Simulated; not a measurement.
This run on Sc3InC needs a look.

The input input.yaml:

```yaml
crystal:
  lattice:
    - [4.55062037, 0.0, 0.0]
    - [0.0, 4.55062037, 0.0]
    - [0.0, 0.0, 4.55062037]
  atoms:
    - { symbol: In, position: [0.0, 0.0, 0.0] }
    - { symbol: Sc, position: [0.5, 0.5, 0.0] }
    - { symbol: Sc, position: [0.0, 0.5, 0.5] }
    - { symbol: Sc, position: [0.5, 0.0, 0.5] }
    - { symbol: C, position: [0.5, 0.5, 0.5] }
hamiltonian:
  xc: pbe
  pseudopotentials: { kind: paw }
  hubbard: { sites: [{ species: Sc, l: d, u_eff: -5.0 }] }
kpoints:
  mp_grid: { grid: [6, 6, 6] }
scf:
  occupations: { method: fermi_dirac, width: 0.05 }
  max_iter: 50
output:
  forces: true
  stress: true
  eigenvalues: true
```

Potentials or basis: built-in PAW.

The run is started by

```sh
$ dft run input.yaml --threads 2 --pin off --max-ram 5632MiB --backend cpu --events-out ev --progress --plain --runs-dir out
```

Output:

```text
Warning: RAYON_NUM_THREADS=2 ignored (pool sized by the plan → 2); use --threads N
In: projections on atomic orbitals take those of the free atom [Kr] 4d10 5s2 5p1, of charge +0.00 (hamiltonian.pseudopotentials.projection_atoms); the dataset's partial waves leave at most 3.8e-6 of an orbital's norm unspanned inside its sphere
Sc: projections on atomic orbitals take those of the free atom [Ne] 3s2 3p6 3d1 4s2, of charge +0.00 (hamiltonian.pseudopotentials.projection_atoms); the dataset's partial waves leave at most 3.7e-7 of an orbital's norm unspanned inside its sphere
C: projections on atomic orbitals take those of the free atom [He] 2s2 2p2, of charge +0.00 (hamiltonian.pseudopotentials.projection_atoms); the dataset's partial waves leave at most 3.7e-9 of an orbital's norm unspanned inside its sphere
Engine: dft, aarch64-unknown-linux-gnu
Pseudopotentials: kind: paw
Pseudopotential: In, paw, valence charge 13, recommended cutoff 420 eV (normal), In.paw
Pseudopotential: Sc, paw, valence charge 11, recommended cutoff 420 eV (normal), Sc.paw
Pseudopotential: C, paw, valence charge 4, recommended cutoff 420 eV (normal), C.paw
Functional definition: PBE
  parameter kappa = 0.804
  parameter beta = 0.06672455060314922
  exchange = pbe_x(kappa = kappa, mu = beta*pi^2/3)
  correlation = pbe_c(beta = beta)
Crystal: 5 atoms, lattice volume = 94.235 Å³
[... 38 lines left out ...]
  E_nonlocal   = 644.518282
  E_hartree    = 1245.676327
  E_xc         = -578.871670
  E_vxc        = -549.870560  (∫ρ·V_xc dr)
  E_hubbard    = -12.070965  (on-site DFT+U / exact-exchange correction)
  E_vhub       = -8.887700  (the Hubbard potential's part of the band-sum identity)
  E_paw        = -7121.383001  (= ΣΔE_a)
  E_vpaw       = -659.891226  (= ΣTr[D̂ρ^β])
  E_aug_tail   = 0.000062  (compensation charges beyond the density's cutoff)
  E_ewald      = -4091.917215
  E_smearing   = -0.017562  (= −TS)
  E_closure    = -0.000000  (closes the sum)
  Σ components = -12271.098769   (vs F -12271.098769, Δ=0.00e0)
--- Forces (eV/Å), atoms counted from 1 ---
  atom   1  In    -0.00000000     0.00000000    -0.00000000
  atom   2  Sc     0.00000000     0.00000000    -0.00000000
  atom   3  Sc     0.00000000     0.00000000     0.00000000
  atom   4  Sc    -0.00000000    -0.00000000     0.00000000
  atom   5  C      0.00000000    -0.00000000     0.00000000
  max |Σ_I F_I| component: 4.22e-29 eV/Å
--- Stress (GPa, compression-positive) ---
       -4.583440       0.000000       0.000000
       -0.000000      -4.583440       0.000000
       -0.000000       0.000000      -4.583440
  P = ⅓ Tr σ = -4.5834 GPa (-45.834 kbar)
[... 5 lines left out ...]
Occupation matrices written to <dir>
```

Q: How did it end, and where is the flaw?

A: The run converged. The input holds a flaw that was put in on purpose: an enormous or negative U (hamiltonian.hubbard = {"sites": [{"species": "Sc", "l": "d", "u_eff": -5.0}]}). The program doesn't stop on it, so the numbers can't be trusted though the run ends normally.

Timing: the PBE single point behind this (5 atoms in its input) needed 3.2 s of wall time on 2 threads of Arm Neoverse V2, with a peak memory of 0.44 GiB. The host was shared, and the program was a development build.
